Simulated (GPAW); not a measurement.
Runs of GPAW 26.7.0 on GaAs. Symmetry: P6_3mc, No. 186, hexagonal system. Conventional cell: a = 3.994 Å, b = 3.994 Å, c = 6.586 Å, α = 90.00°, β = 90.00°, γ = 120.00°. Around As (site symmetry 3m) lie 4 Ga at 2.45 to 2.46 Å. Ga (site symmetry 3m) is surrounded by 4 As at 2.45 to 2.46 Å. Measurements of this composition are mostly on another form, of space group No. 216.

```csv
task,level,potentials or basis,spin,cell,k mesh,cutoff (eV),smearing,maxiter,band path,band points,spin axis theta (degrees),spin axis phi (degrees),other keys,gap on the mesh (eV),pressure (GPa),largest force (eV/Å)
band structure,revPBE,"the program's PAW data sets (release 1.2.1) made for this functional, pw","SOC, no magnetisation",as given,6 × 6 × 3,600,fermi-dirac 0.05 eV,150,"GMKGALHA,LM,KH",100,0,0,-,(b),5.2,0.03
dielectric tensor,RPBE,"the program's PAW data sets (release 1.2.1) made for this functional, pw",off,as given,6 × 6 × 4,500,fermi-dirac 0.001 eV,150,-,-,-,-,-,(a),-,-
dielectric tensor,AM05,"PAW data sets generated in the run's folder for this functional, pw",off,as given,6 × 6 × 4,500,fermi-dirac 0.001 eV,150,-,-,-,-,-,0.52,-,-
single point,PBE,"GPAW PAW data sets (gpaw-data 1.2.1), pw",off,as given,6 × 6 × 3,500,fermi-dirac 0.05 eV,50,-,-,-,-,"several, not listed",0.53,3.8,0.02
dielectric tensor,PBEsol,"PAW data sets generated in the run's folder for this functional, pw",off,as given,6 × 6 × 4,500,fermi-dirac 0.001 eV,150,-,-,-,-,-,0.46,-,-
single point,PBE,"GPAW PAW data sets (gpaw-data 1.2.1), pw",off,as given,6 × 6 × 4,500,fermi-dirac 0.05 eV,120,-,-,-,-,-,0.53,3.8,0.02
relaxation of cell and atoms,BLYP,"PAW data sets generated in the run's folder for this functional, pw",off,relaxed,6 × 6 × 3,600,fermi-dirac 0.05 eV,150,-,-,-,-,-,none,0.0,0.01
dielectric tensor,LDA,"the program's PAW data sets (release 1.2.1) made for this functional, pw",off,as given,6 × 6 × 4,500,fermi-dirac 0.001 eV,150,-,-,-,-,-,0.31,-,-
band structure,BP86,"PAW data sets generated in the run's folder for this functional, pw","SOC, no magnetisation",as given,6 × 6 × 3,600,fermi-dirac 0.05 eV,150,"GMKGALHA,LM,KH",60,0,0,-,(c),4.0,0.02
dielectric tensor,PBE,"GPAW PAW data sets (gpaw-data 1.2.1), pw",off,as given,6 × 6 × 4,500,fermi-dirac 0.001 eV,150,-,-,-,-,-,0.53,-,-
```

**Question.** Estimate the missing entries.

**Answer.** (a) 0.66; (b) 0.50; (c) 0.33.

Caveats: the gap is small at this level, which inflates the dielectric constant (some runs); the long-wavelength limit can be off by a per cent or two (some runs); an odd mesh through Γ misses points on the zone boundary, where band edges often lie (some runs); spin-orbit coupling was added after a scalar SCF, so levels and gaps hold it while energy, forces, pressure and moments don't (some runs); this program's spin-orbit splittings come out too wide for heavy elements (some runs); the cutoff is short for stress and forces, so pressures can be off by a GPa or more (some runs); the real-space grid changes only in steps as the cell moves (some runs).

A k mesh can miss the band edges, and rows without SOC leave out spin-orbit coupling on As, Ga.

A gap of «none» marks a metal or a gap under the smearing width.

Time and hardware: 10 timed runs behind this (inputs of 4 atoms) took 12 s to 8.4 min of wall time each (median 4.7 min), on one thread of various Arm Neoverse and Intel Xeon processors. Of these: PBE single point (2 runs), 12 to 54 s each; BP86 band structure, 53 s; revPBE band structure, 75 s; BLYP cell relaxation, 78 s. Each time covers all that its run computed. The hosts were shared with other jobs.
